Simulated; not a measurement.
Input and command of a plane-wave DFT calculation:

```yaml
crystal:
  lattice:
    - [3.22085, -5.7226, 0.0]
    - [3.22085, 5.7226, 0.0]
    - [0.0, 0.0, 6.3886]
  atoms:
    - { symbol: Sn, position: [0.45792, 0.20454, 0.8301] }
    - { symbol: Sn, position: [0.54208, 0.79546, 0.8301] }
    - { symbol: Sn, position: [0.20454, 0.45792, 0.1699] }
    - { symbol: Sn, position: [0.79546, 0.54208, 0.1699] }
    - { symbol: Sn, position: [0.04208, 0.29546, 0.6699] }
    - { symbol: Sn, position: [0.95792, 0.70454, 0.6699] }
    - { symbol: Sn, position: [0.29546, 0.04208, 0.3301] }
    - { symbol: Sn, position: [0.70454, 0.95792, 0.3301] }
    - { symbol: Pd, position: [0.0, 0.0, 0.0] }
    - { symbol: Pd, position: [0.5, 0.5, 0.5] }
basis:
  ecutwfc: 420
kpoints:
  mp_grid: { grid: [8, 8, 6] }
hamiltonian:
  xc: pbe
scf:
  occupations: { method: gaussian, width: 0.1 }
output:
  forces: true
  stress: true
  eigenvalues: true
relax:
  adjacent_minimum: "off"
  f_tol: 0.01
  max_steps: 80
  cell: { stress_tol: 0.05 }
```

```bash
dft run input.yaml --threads 1 --pin off --max-ram 2560MiB --backend cpu --events-out ev --progress --plain --runs-dir out
```

Processor: Intel(R) Xeon(R) 6975P-C (Granite Rapids), 1 thread, on a host shared with other jobs.

Problem. Estimate time, memory and problem size.

Solution. About 5.6 min on 1 thread of Intel(R) Xeon(R) 6975P-C (Granite Rapids), on a shared host, peak memory 1.4 GiB. It solves 89 bands at 84 k points (the mesh reduced by the symmetry that the task leaves, which can be less than the crystal's) with about 4857 plane waves (on the last cell), in 37 SCF iterations over 6 ionic steps.
